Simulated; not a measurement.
**Cs2NaInF6: a trial structure relaxed**

Where does Cs2NaInF6 go from the start given, structure reported for this formula (Fm-3m, No. 225)?

Computed with an electronic-structure code (DFT PBEsol, scalar-relativistic, plane waves, PAW, unless a step's input says otherwise).

## Step 1: The structure to begin with

Symmetry: Fm-3m, No. 225, cubic system. The conventional cell has a = 8.905 Å, b = 8.905 Å, c = 8.905 Å, α = 90.00°, β = 90.00°, γ = 90.00°. Cs (site symmetry -43m) has 12 F at 3.15 Å in its first shell of neighbours. Around Na (site symmetry m-3m) lie 6 F at 2.41 Å. Around In (site symmetry m-3m) lie 6 F at 2.04 Å. Around F (site symmetry 4mm) lie 1 In at 2.04 Å and 1 Na at 2.41 Å.

Coordinates:

```
CELL_PARAMETERS angstrom
0.00000 4.45250 4.45250
4.45250 0.00000 4.45250
4.45250 4.45250 0.00000
ATOMIC_POSITIONS crystal
Cs 0.25000 0.25000 0.25000
Cs 0.75000 0.75000 0.75000
Na 0.50000 0.50000 0.50000
In 0.00000 0.00000 0.00000
F 0.77100 0.22900 0.22900
F 0.22900 0.77100 0.22900
F 0.22900 0.77100 0.77100
F 0.77100 0.22900 0.77100
F 0.22900 0.22900 0.77100
F 0.77100 0.77100 0.22900
```

## Step 2: Probe: one point at the start

File input.yaml:

```yaml
crystal:
  lattice:
    - [0.0, 4.4525, 4.4525]
    - [4.4525, 0.0, 4.4525]
    - [4.4525, 4.4525, 0.0]
  atoms:
    - { symbol: Cs, position: [0.25, 0.25, 0.25] }
    - { symbol: Cs, position: [0.75, 0.75, 0.75] }
    - { symbol: Na, position: [0.5, 0.5, 0.5] }
    - { symbol: In, position: [0.0, 0.0, 0.0] }
    - { symbol: F, position: [0.771, 0.229, 0.229] }
    - { symbol: F, position: [0.229, 0.771, 0.229] }
    - { symbol: F, position: [0.229, 0.771, 0.771] }
    - { symbol: F, position: [0.771, 0.229, 0.771] }
    - { symbol: F, position: [0.229, 0.229, 0.771] }
    - { symbol: F, position: [0.771, 0.771, 0.229] }
basis:
  ecutwfc: 420
kpoints:
  mp_grid: { grid: [4, 4, 4] }
hamiltonian:
  xc: pbesol
scf:
  occupations: { method: gaussian, width: 0.1 }
  lower_state_search: "off"
output:
  forces: true
  stress: true
  eigenvalues: true
```

Run with:

```sh
> dft run input.yaml --threads 1 --pin off --max-ram 2560MiB --backend cpu --events-out ev --progress --plain --runs-dir out
```

What it wrote, cut to the lines that bear on the results:

```text
Warning: RAYON_NUM_THREADS=1 ignored (pool sized by the plan → 1); use --threads N
[...]
Pseudopotentials: kind: paw
Pseudopotential: Cs, paw, valence charge 9, recommended cutoff 420 eV (normal), Cs.paw
Pseudopotential: Na, paw, valence charge 9, recommended cutoff 420 eV (normal), Na.paw
Pseudopotential: In, paw, valence charge 13, recommended cutoff 420 eV (normal), In.paw
Pseudopotential: F, paw, valence charge 7, recommended cutoff 420 eV (normal), F.paw
Functional definition: PBEsol
[...]
Crystal: 10 atoms, lattice volume = 176.539 Å³
Basis set: ecut = 420 eV, 3479 PW (Γ), exchange–correlation on 90×90×90 points (8 copies of the dense FFT grid, shifted against one another)
Bands: 51, of which v1, the nominal top of the filled ones, is band 41 counted from 1 (40 counted from 0)
Symmetry: 48 space group operations
Space group: Fm-3m (ITA 225), of the structure as read, at distance tolerance 5.6e-5 Å
k-points: 8 of 64
[...]
SCF iter   1: F=—  HF=-22986.210458 eV  |F-HF|=—  |Δ(HF+E_count)|=         —  Δρ=1.18e-2  dr2=1.59e-1  ethr=1.77e-3  ⟨swp⟩=9.4  Hψ=1977  notcnv=0
[...]
SCF iter   7: F=-22986.163378 eV  HF=-22986.163378 eV  |F-HF|=7.38e-9  |Δ(HF+E_count)|=   2.00e-7  Δρ=2.03e-6  dr2=1.09e-8  ethr=1.22e-10  ⟨swp⟩=7.2  Hψ=1512  notcnv=0
[...]
SCF converged after 7 iterations
Free energy (F): -22986.163378 eV
[...]
E sigma→0 (E₀):  -22986.163378 eV
Fermi energy:    5.374017 eV
[...]
--- Forces (eV/Å), atoms counted from 1 ---
  atom   1  Cs    -0.00000000    -0.00000000    -0.00000000
  atom   2  Cs     0.00000000     0.00000000     0.00000000
  atom   3  Na     0.00000000    -0.00000000    -0.00000000
  atom   4  In     0.00000000    -0.00000000     0.00000000
  atom   5  F      0.96410054     0.00000000    -0.00000000
  atom   6  F     -0.00000000     0.96410054     0.00000000
  atom   7  F     -0.96410054    -0.00000000     0.00000000
  atom   8  F      0.00000000    -0.96410054     0.00000000
[...]
--- Stress (GPa, compression-positive) ---
        2.385417       0.000000       0.000000
        0.000000       2.385417      -0.000000
        0.000000       0.000000       2.385417
  P = ⅓ Tr σ = 2.3854 GPa (23.854 kbar)
--- Band table (eV; the first three rows and the last of 8) ---
[...]
```

Run time: 5.6 s. Hardware: 1 thread of Arm Neoverse V1, shared host; peak memory 0.46 GiB.

The probe gives pressure 2.4 GPa, largest force 0.96 eV/Å, gap on this mesh 5.86 eV. With stress or forces this large, a rough relaxation on a coarse mesh goes ahead of the careful one.

## Step 3: Rough relaxation on the coarse mesh

Changes to input.yaml since step 2:

```diff
@@ -29 +29,6 @@
   eigenvalues: true
+relax:
+  adjacent_minimum: "off"
+  f_tol: 0.04
+  max_steps: 70
+  cell: { stress_tol: 0.4 }
```

Run with:

```sh
> dft run input.yaml --threads 1 --pin off --max-ram 2560MiB --backend cpu --events-out ev --progress --plain --runs-dir out
```

What it wrote:

```text
Warning: RAYON_NUM_THREADS=1 ignored (pool sized by the plan → 1); use --threads N
Engine: dft, aarch64-unknown-linux-gnu
[... 6 set-up lines as earlier in the session ...]
  exchange = pbesol_x
  correlation = pbesol_c
Crystal: 10 atoms, lattice volume = 176.539 Å³
Basis set: ecut = 420 eV, 3479 PW (Γ), exchange–correlation on 90×90×90 points (8 copies of the dense FFT grid, shifted against one another)
Bands: 51, of which v1, the nominal top of the filled ones, is band 41 counted from 1 (40 counted from 0)
[... 2 set-up lines as earlier in the session ...]
k-points: 8 of 64
Non-local potential: Cs, projectors of the file, l = 0: 3, l = 1: 2, l = 2: 2, l = 3: 2
Non-local potential: Na, projectors of the file, l = 0: 3, l = 1: 2, l = 2: 1
Non-local potential: In, projectors of the file, l = 0: 2, l = 1: 2, l = 2: 2, l = 3: 2
Non-local potential: F, projectors of the file, l = 0: 2, l = 1: 2, l = 2: 1
PAW form: soft (Blöchl's): semilocal exchange-correlation on the pseudo side does not see the compensation charge
PAW frozen core: Cs, regenerated for the run's functional, and the local potential with it (the file was generated under x = pbe(κ = 0.804, μ = 0.2195149727645171), c = pbe(β = 0.06672455060314922))
PAW frozen core: Na, regenerated for the run's functional, and the local potential with it (the file was generated under x = pbe(κ = 0.804, μ = 0.2195149727645171), c = pbe(β = 0.06672455060314922))
PAW frozen core: In, regenerated for the run's functional, and the local potential with it (the file was generated under x = pbe(κ = 0.804, μ = 0.2195149727645171), c = pbe(β = 0.06672455060314922))
PAW frozen core: F, regenerated for the run's functional, and the local potential with it (the file was generated under x = pbe(κ = 0.804, μ = 0.2195149727645171), c = pbe(β = 0.06672455060314922))
PAW one-centre angular grid: Cs, 194 points (default); XC on 64 Gauss nodes
PAW one-centre angular grid: Na, 110 points (default); XC on 64 Gauss nodes
PAW one-centre angular grid: In, 590 points (default); XC on 64 Gauss nodes
PAW one-centre angular grid: F, 110 points (default); XC on 64 Gauss nodes
Initial density: superposition of atomic densities (neutral atoms: chi_scale 0, normalization atom), corrected by the library's trained network
Initial wavefunctions: pseudopotential atomic-orbital guess
Functional: x = pbesol(κ = 0.804, μ = 0.12345679012345678), c = pbesol(β = 0.046)
SCF iter   1: F=—  HF=-22986.210458 eV  |F-HF|=—  |Δ(HF+E_count)|=         —  Δρ=1.18e-2  dr2=1.59e-1  ethr=1.77e-3  ⟨swp⟩=9.4  Hψ=1977  notcnv=0
preconditioner: auto → Resta (q_TF=auto, 2.401 Å⁻¹)  ε∞=3.1  [insulator: Δε(μ)=5.705 eV  Ē_g=17.183 eV  σ=0.100 eV  W_gap=1.00  n_scr=50 (ndim 8)  ℏωp=25.0 eV  f_vac=0.059  D(μ)=0.00/eV (n_scr^D=0)  ε∞_Penn≈3.1]
SCF iter   2: F=—  HF=-22986.163962 eV  |F-HF|=—  |Δ(HF+E_count)|=   4.65e-2  Δρ=2.50e-3  dr2=4.31e-3  ethr=1.93e-4  ⟨swp⟩=2.1  Hψ=801  notcnv=0  defer=33
SCF iter   3: F=—  HF=-22986.163193 eV  |F-HF|=—  |Δ(HF+E_count)|=   7.69e-4  Δρ=7.67e-4  dr2=8.00e-4  ethr=5.25e-6  ⟨swp⟩=2.0  Hψ=616  notcnv=0  defer=33
SCF iter   4: F=—  HF=-22986.163334 eV  |F-HF|=—  |Δ(HF+E_count)|=   1.41e-4  Δρ=1.96e-4  dr2=5.02e-5  ethr=9.76e-7  ⟨swp⟩=2.4  Hψ=532  notcnv=0  defer=33
SCF iter   5: F=—  HF=-22986.163375 eV  |F-HF|=—  |Δ(HF+E_count)|=   4.14e-5  Δρ=3.20e-5  dr2=1.75e-6  ethr=6.12e-8  ⟨swp⟩=2.0  Hψ=630  notcnv=0  defer=33
SCF iter   6: F=—  HF=-22986.163378 eV  |F-HF|=—  |Δ(HF+E_count)|=   2.81e-6  Δρ=9.61e-6  dr2=1.71e-7  ethr=2.13e-9  ⟨swp⟩=2.0  Hψ=680  notcnv=0  defer=33
SCF iter   7: F=-22986.163378 eV  HF=-22986.163378 eV  |F-HF|=7.37e-9  |Δ(HF+E_count)|=   2.00e-7  Δρ=2.03e-6  dr2=1.09e-8  ethr=1.22e-10  ⟨swp⟩=10.4  Hψ=1869  notcnv=0
SCF 1 converged in 7 iterations: F = -22986.163378 eV  dr2 = 1.09e-8
relax step   1: F+E_penalty+E_count = -22986.16337840 eV  Δ(F+E_penalty+E_count) = +0.000e0 eV  max|allowed force component| = 9.641e-1 eV/Å  Δτ_max = 0.0000 Å  P = +2.385 GPa  Ω = 176.539 Å³  (7 SCF iters, dr2 threshold 1.00e-7 eV, accepted)
Crystal: 10 atoms, lattice volume = 176.757 Å³
Initial density: handed on by an earlier stage of this run
Initial wavefunctions: those handed on with the density
iter 1 solved again at ethr=4.43e-5 eV; its pass at ethr=3.10e-3 eV (dr2=3.63e-2 eV) is discarded
SCF iter   1: F=—  HF=-22986.323707 eV  |F-HF|=—  |Δ(HF+E_count)|=         —  Δρ=8.14e-3  dr2=3.73e-2  ethr=4.43e-5  ⟨swp⟩=1.4  Hψ=1694  notcnv=0
preconditioner: auto → Resta (q_TF=auto, 2.400 Å⁻¹)  ε∞=3.1  [insulator: Δε(μ)=5.545 eV  Ē_g=17.185 eV  σ=0.100 eV  W_gap=1.00  n_scr=50 (ndim 8)  ℏωp=25.0 eV  f_vac=0.039  D(μ)=0.00/eV (n_scr^D=0)  ε∞_Penn≈3.1]
SCF iter   2: F=—  HF=-22986.314477 eV  |F-HF|=—  |Δ(HF+E_count)|=   9.23e-3  Δρ=3.76e-3  dr2=5.58e-3  ethr=4.43e-5  ⟨swp⟩=2.0  Hψ=548  notcnv=0
SCF iter   3: F=—  HF=-22986.313421 eV  |F-HF|=—  |Δ(HF+E_count)|=   1.06e-3  Δρ=1.45e-3  dr2=8.12e-4  ethr=6.80e-6  ⟨swp⟩=2.0  Hψ=616  notcnv=0
SCF iter   4: F=—  HF=-22986.313368 eV  |F-HF|=—  |Δ(HF+E_count)|=   5.34e-5  Δρ=2.27e-4  dr2=2.08e-5  ethr=9.90e-7  ⟨swp⟩=2.0  Hψ=552  notcnv=0
SCF iter   5: F=—  HF=-22986.313366 eV  |F-HF|=—  |Δ(HF+E_count)|=   1.84e-6  Δρ=2.50e-5  dr2=1.18e-6  ethr=2.53e-8  ⟨swp⟩=2.5  Hψ=651  notcnv=0
SCF iter   6: F=-22986.313365 eV  HF=-22986.313365 eV  |F-HF|=1.77e-8  |Δ(HF+E_count)|=   2.98e-7  Δρ=6.95e-6  dr2=1.14e-7  ethr=1.22e-9  ⟨swp⟩=6.8  Hψ=1710  notcnv=0
SCF 2 converged in 6 iterations: F = -22986.313365 eV  dr2 = 1.14e-7
relax step   2: F+E_penalty+E_count = -22986.31336547 eV  Δ(F+E_penalty+E_count) = -1.500e-1 eV  max|allowed force component| = 1.692e-1 eV/Å  Δτ_max = 0.0448 Å  P = +0.060 GPa  Ω = 176.757 Å³  energy of the carried Pulay correction = -6.137e-4 eV  (6 SCF iters, dr2 threshold 1.00e-6 eV, accepted)
Crystal: 10 atoms, lattice volume = 174.953 Å³
iter 1 solved again at ethr=7.05e-6 eV; its pass at ethr=3.10e-3 eV (dr2=5.78e-3 eV) is discarded
SCF iter   1: F=—  HF=-22986.327636 eV  |F-HF|=—  |Δ(HF+E_count)|=         —  Δρ=2.88e-3  dr2=5.78e-3  ethr=7.05e-6  ⟨swp⟩=1.6  Hψ=1744  notcnv=0
preconditioner: auto → Resta (q_TF=auto, 2.405 Å⁻¹)  ε∞=3.1  [insulator: Δε(μ)=5.520 eV  Ē_g=17.227 eV  σ=0.100 eV  W_gap=1.00  n_scr=50 (ndim 8)  ℏωp=25.1 eV  f_vac=0.032  D(μ)=0.00/eV (n_scr^D=0)  ε∞_Penn≈3.1]
SCF iter   2: F=—  HF=-22986.326193 eV  |F-HF|=—  |Δ(HF+E_count)|=   1.44e-3  Δρ=1.36e-3  dr2=7.32e-4  ethr=7.05e-6  ⟨swp⟩=2.0  Hψ=549  notcnv=0
SCF iter   3: F=—  HF=-22986.326152 eV  |F-HF|=—  |Δ(HF+E_count)|=   4.06e-5  Δρ=6.25e-4  dr2=1.56e-4  ethr=8.92e-7  ⟨swp⟩=2.0  Hψ=538  notcnv=0
SCF iter   4: F=—  HF=-22986.326121 eV  |F-HF|=—  |Δ(HF+E_count)|=   3.13e-5  Δρ=6.23e-5  dr2=5.29e-6  ethr=1.90e-7  ⟨swp⟩=2.0  Hψ=539  notcnv=0
SCF iter   5: F=-22986.326120 eV  HF=-22986.326120 eV  |F-HF|=1.65e-8  |Δ(HF+E_count)|=   9.98e-7  Δρ=1.13e-5  dr2=1.30e-7  ethr=1.22e-9  ⟨swp⟩=6.9  Hψ=1747  notcnv=0
SCF 3 converged in 5 iterations: F = -22986.326120 eV  dr2 = 1.30e-7
relax step   3: F+E_penalty+E_count = -22986.32612004 eV  Δ(F+E_penalty+E_count) = -1.275e-2 eV  max|allowed force component| = 1.491e-2 eV/Å  Δτ_max = 0.0151 Å  P = +0.061 GPa  Ω = 174.953 Å³  energy of the carried Pulay correction = +4.490e-3 eV  (5 SCF iters, dr2 threshold 1.00e-6 eV, accepted)
Initial wavefunctions: pseudopotential atomic-orbital guess (no wavefunctions were taken with the density)
iter 1 solved again at ethr=1.38e-7 eV; its pass at ethr=3.10e-3 eV (dr2=1.13e-4 eV) is discarded
SCF iter   1: F=—  HF=-22986.320677 eV  |F-HF|=—  |Δ(HF+E_count)|=         —  Δρ=1.01e-4  dr2=2.56e-6  ethr=1.38e-7  ⟨swp⟩=2.4  Hψ=2764  notcnv=0
preconditioner: auto → Resta (q_TF=auto, 2.405 Å⁻¹)  ε∞=3.1  [insulator: Δε(μ)=5.549 eV  Ē_g=17.236 eV  σ=0.100 eV  W_gap=1.00  n_scr=50 (ndim 8)  ℏωp=25.1 eV  f_vac=0.033  D(μ)=0.00/eV (n_scr^D=0)  ε∞_Penn≈3.1]
SCF iter   2: F=—  HF=-22986.320784 eV  |F-HF|=—  |Δ(HF+E_count)|=   1.08e-4  Δρ=4.44e-5  dr2=7.47e-7  ethr=3.13e-9  ⟨swp⟩=2.0  Hψ=736  notcnv=0
SCF iter   3: F=—  HF=-22986.320785 eV  |F-HF|=—  |Δ(HF+E_count)|=   4.66e-7  Δρ=1.81e-5  dr2=7.86e-8  ethr=9.11e-10  ⟨swp⟩=2.4  Hψ=533  notcnv=0
SCF iter   4: F=-22986.320785 eV  HF=-22986.320785 eV  |F-HF|=4.15e-10  |Δ(HF+E_count)|=   8.60e-8  Δρ=9.72e-7  dr2=9.41e-10  ethr=7.80e-12  ⟨swp⟩=5.5  Hψ=1831  notcnv=0
SCF 4 converged in 4 iterations: F = -22986.320785 eV  dr2 = 9.41e-10
relax step   4: F+E_penalty+E_count = -22986.32078493 eV  Δ(F+E_penalty+E_count) = +5.335e-3 eV  max|allowed force component| = 1.448e-2 eV/Å  Δτ_max = 0.0000 Å  P = +0.020 GPa  Ω = 174.953 Å³  stress off target by 2.02e-2 GPa  SCF on the basis re-selected at this cell (its energy is not comparable with the rows above)  (4 SCF iters)
basis re-selected at this cell: Δ(F+E_penalty+E_count) = +5.335e-3 eV, ΔP = -0.041 GPa vs the last step (what re-selecting the basis moved, of the pressure what is left beyond the Pulay correction that the steps carried, after the strain that the cell walked since its last selection, with what the two solves' SCF thresholds leave and, on support functions, any second-order correction that the steps lacked; it is no measure of the basis error at this ecutwfc). This SCF's stress stands 2.02e-2 GPa from its target on what of the cell is left free (relax.cell.stress_tol is 4.00e-1 GPa) and its largest allowed force component is 1.45e-2 eV/Å (relax.f_tol is 4.00e-2 eV/Å): within both
SCF converged after 4 iterations
Free energy (F): -22986.320785 eV
Harris-Foulkes:  -22986.320785 eV  (|F-HF|=4.15e-10)
Internal energy: -22986.320785 eV  (E = F + TS)
E sigma→0 (E₀):  -22986.320785 eV
Fermi energy:    5.224195 eV
--- Per-component energies (eV) ---
  E_band       = -485.395818
  E_kinetic    = 1891.026089
  E_local      = -6937.160305  (includes V_loc(G=0)·N_el)
  E_nonlocal   = 994.649172
  E_hartree    = 2684.443162
  E_xc         = -1069.963136
  E_vxc        = -1011.924414  (∫ρ·V_xc dr)
  E_paw        = -15473.549568  (= ΣΔE_a)
  E_vpaw       = -790.884058  (= ΣTr[D̂ρ^β])
  E_aug_tail   = 0.012145  (compensation charges beyond the density's cutoff)
  E_ewald      = -5076.611916
  E_core_change = 0.833572  (= ΣΔE_core)
  E_smearing   = -0.000000  (= −TS)
  E_closure    = 0.000000  (closes the sum)
  Σ components = -22986.320785   (vs F -22986.320785, Δ=0.00e0)
--- Forces (eV/Å), atoms counted from 1 ---
  atom   1  Cs    -0.00000000    -0.00000000    -0.00000000
  atom   2  Cs     0.00000000    -0.00000000    -0.00000000
  atom   3  Na     0.00000000     0.00000000    -0.00000000
  atom   4  In     0.00000000    -0.00000000     0.00000000
  atom   5  F      0.01447852    -0.00000000    -0.00000000
  atom   6  F     -0.00000000     0.01447852    -0.00000000
  atom   7  F     -0.01447852     0.00000000     0.00000000
  atom   8  F      0.00000000    -0.01447852     0.00000000
  atom   9  F     -0.00000000    -0.00000000     0.01447852
  atom  10  F      0.00000000     0.00000000    -0.01447852
  max |Σ_I F_I| component: 8.69e-18 eV/Å
--- Stress (GPa, compression-positive) ---
        0.020235      -0.000000      -0.000000
       -0.000000       0.020235      -0.000000
       -0.000000      -0.000000       0.020235
  P = ⅓ Tr σ = 0.0202 GPa (0.202 kbar)
--- Band table (eV; the first three rows and the last of 8) ---
  k-point 0: bands = ["-44.2911", "-17.1599", "-16.9010", "-16.9010", "-16.9010", "-16.7841", "-16.7841", "-16.2224", "-16.2224", "-16.2224", "-14.4522", "-14.4302", "-7.9201", "-7.9201", "-7.9201", "-7.8233", "-7.8233", "-1.9845", "-1.9845", "-1.9845", "-1.5918", "-1.5918", "-1.5918", "-1.4031", "0.7400", "0.7400", "0.7400", "1.9752", "1.9752", "1.9752", "2.2107", "2.2107", "2.2107", "2.3100", "2.3100", "2.3598", "2.3598", "2.3598", "2.4223", "2.4223", "2.4223", "7.9962", "10.9803", "10.9803", "11.0576", "11.0576", "11.0576", "12.5352", "13.7372", "13.7372", "13.7372"]
  k-point 1: bands = ["-44.2911", "-17.1585", "-16.9258", "-16.9258", "-16.8658", "-16.7521", "-16.7521", "-16.2497", "-16.2305", "-16.2305", "-14.4656", "-14.4478", "-7.9188", "-7.9188", "-7.9155", "-7.8254", "-7.8254", "-1.8765", "-1.8765", "-1.7535", "-1.5805", "-1.5805", "-1.4463", "-1.2556", "0.4924", "0.7519", "0.7519", "1.8781", "1.8975", "1.8975", "1.9983", "2.0252", "2.1074", "2.1074", "2.2139", "2.2139", "2.3003", "2.3003", "2.3686", "2.4305", "2.4305", "8.5460", "11.1516", "11.4441", "11.4441", "11.5751", "11.5751", "12.9936", "13.6614", "13.6614", "13.7059"]
  k-point 2: bands = ["-44.2911", "-17.1565", "-16.9439", "-16.9439", "-16.8275", "-16.7266", "-16.7266", "-16.2806", "-16.2390", "-16.2390", "-14.4740", "-14.4701", "-7.9174", "-7.9174", "-7.9110", "-7.8276", "-7.8276", "-1.6871", "-1.6871", "-1.6464", "-1.6464", "-1.3851", "-1.3562", "-1.0729", "0.1803", "0.7614", "0.7614", "1.4974", "1.6699", "1.8848", "1.8848", "1.9011", "1.9011", "2.0998", "2.1150", "2.1150", "2.2825", "2.2825", "2.2897", "2.4425", "2.4425", "9.1557", "11.1866", "12.1981", "12.1981", "12.4478", "12.4478", "13.1635", "13.1635", "13.4361", "13.4361"]
  k-point 7: bands = ["-44.2911", "-17.0817", "-16.9186", "-16.9186", "-16.8677", "-16.8470", "-16.7390", "-16.2514", "-16.2256", "-16.2256", "-14.4823", "-14.4823", "-7.9151", "-7.9129", "-7.9129", "-7.8407", "-7.8262", "-1.6879", "-1.6541", "-1.5503", "-1.5503", "-1.2156", "-1.1942", "-1.0673", "0.4584", "0.5874", "0.5874", "1.4326", "1.4326", "1.8644", "1.8931", "1.8931", "1.9749", "1.9796", "2.0387", "2.0387", "2.1284", "2.1385", "2.2955", "2.3458", "2.3458", "9.4126", "11.8961", "11.8961", "12.0852", "12.6521", "12.6521", "13.3256", "13.3434", "13.6921", "13.6921"]
--- Relaxed structure (3 steps of the walk, 3 accepted, 1 SCFs on fresh bases) ---
  F+E_penalty+E_count = -22986.32078493 eV   max|allowed force component| = 1.448e-2 eV/Å   (the final SCF, on the basis selected at the relaxed cell)
  cell:  # Å, volume = 174.9527 Å³
    - [-4.171835851933264e-34, 4.439119861153497, 4.439119861153497]
    - [4.439119861153497, -5.063525957689992e-34, 4.439119861153497]
    - [4.439119861153497, 4.439119861153497, -2.1655331139806256e-34]
  atoms:
    - { symbol: Cs, position: [0.24999999999999997, 0.24999999999999997, 0.24999999999999997] }
    - { symbol: Cs, position: [0.75, 0.75, 0.75] }
    - { symbol: Na, position: [0.49999999999999994, 0.49999999999999994, 0.49999999999999994] }
    - { symbol: In, position: [1.5584264803834477e-19, 3.1168529607668564e-19, -2.337639720575162e-19] }
    - { symbol: F, position: [0.7642745163686733, 0.23572548363132656, 0.23572548363132656] }
    - { symbol: F, position: [0.23572548363132656, 0.7642745163686733, 0.23572548363132656] }
    - { symbol: F, position: [0.2357254836313265, 0.7642745163686734, 0.7642745163686733] }
    - { symbol: F, position: [0.7642745163686734, 0.2357254836313265, 0.7642745163686733] }
    - { symbol: F, position: [0.23572548363132656, 0.23572548363132656, 0.7642745163686733] }
    - { symbol: F, position: [0.7642745163686734, 0.7642745163686734, 0.2357254836313265] }
```

Run time: 24 s. Hardware: 1 thread of Arm Neoverse V1, shared host; peak memory 0.47 GiB.

Step by step:

| step | E - E(step 1) (eV/cell) | largest force component (eV/Å) | pressure (GPa) | volume (Å³) |
| --- | --- | --- | --- | --- |
| 1 | 0.0000 | 0.9641 | 2.39 | 176.54 |
| 2 | -0.1500 | 0.1692 | 0.06 | 176.76 |
| 3 | -0.1627 | 0.0149 | 0.06 | 174.95 |
| 4 | -0.1574 | 0.0145 | 0.02 | 174.95 |

Step 1 is the start. Step 4 repeats the geometry before it on a plane-wave basis chosen anew for that cell, so its energy need not be comparable with the rows above.

Lengths and angles in the start's conventional setting:

|  | before | after | change |
| --- | --- | --- | --- |
| a (Å) | 8.905 | 8.878 | -0.3 % |
| b (Å) | 8.905 | 8.878 | -0.3 % |
| c (Å) | 8.905 | 8.878 | -0.3 % |
| volume (Å³/atom) | 17.65 | 17.50 | -0.9 % |
| shortest distance (Å) | 2.039 | 2.093 | +2.6 % |
| space group (0.01 Å) | Fm-3m | Fm-3m | same |

The run keeps the 48 symmetry operations of the start, so it could not have lowered the symmetry.

[end of part 1 of 2]
